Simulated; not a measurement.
The system is ThSi2.

```xyz
3
Lattice="3.9850 0.0000 0.0000 -1.9925 3.4511 0.0000 0.0000 0.0000 4.2200" Properties=species:S:1:pos:R:3 pbc="T T T"
Th    0.0000    0.0000    0.0000
Si    1.9925    1.1504    2.1100
Si    0.0000    2.3007    2.1100
```

Base run:

```yaml
Program: an electronic-structure code
Functional: LDA
Potentials_or_basis: all-electron LAPW, scalar-relativistic
Cutoff: 212 eV
Density_cutoff: 846 eV
Basis_error_allowed: 0.002 eV/atom
k_mesh: 8 × 8 × 6
Occupations: fermi-dirac, width 0.05 eV
Spin: no spin polarisation
Hubbard_terms: Th f U = 4 eV
```

Its results: band gap on the k mesh none (metal or under the smearing width); pressure 4.6 GPa.

**Question.** After a change of settings the same cell gave: band gap on the k mesh none (metal or under the smearing width); pressure 7.8 GPa. Which change was it?
A. hubbard terms from Th f U = 4 eV to Th f U = 5 eV
B. hubbard terms from Th f U = 4 eV to Th f U = 8 eV
C. hubbard terms from Th f U = 4 eV to none

**Answer.** B.

Caveats: U is the effective U less J, on atomic orbitals that reach past the spheres; spin-orbit coupling is left out, which moves the levels of the heavy elements; U without spin polarisation on a metal has little footing; the U is typed as a test and isn't derived for this compound.

Not every run made on this cell is shown here.

Timing: 9 timed runs behind this (inputs of 3 atoms) needed 3.1 to 6.3 s of wall time each (median 4.4 s), on 4 threads of AMD EPYC 7R13 (Zen 3) or AMD EPYC 7R43 (Zen 3). For example: LDA single point, 3.1 s; LDA+U single point (6 runs), 4.1 to 4.7 s each. The times give a sense of scale, and aren't a controlled comparison. The hosts were shared, and the program was a development build.
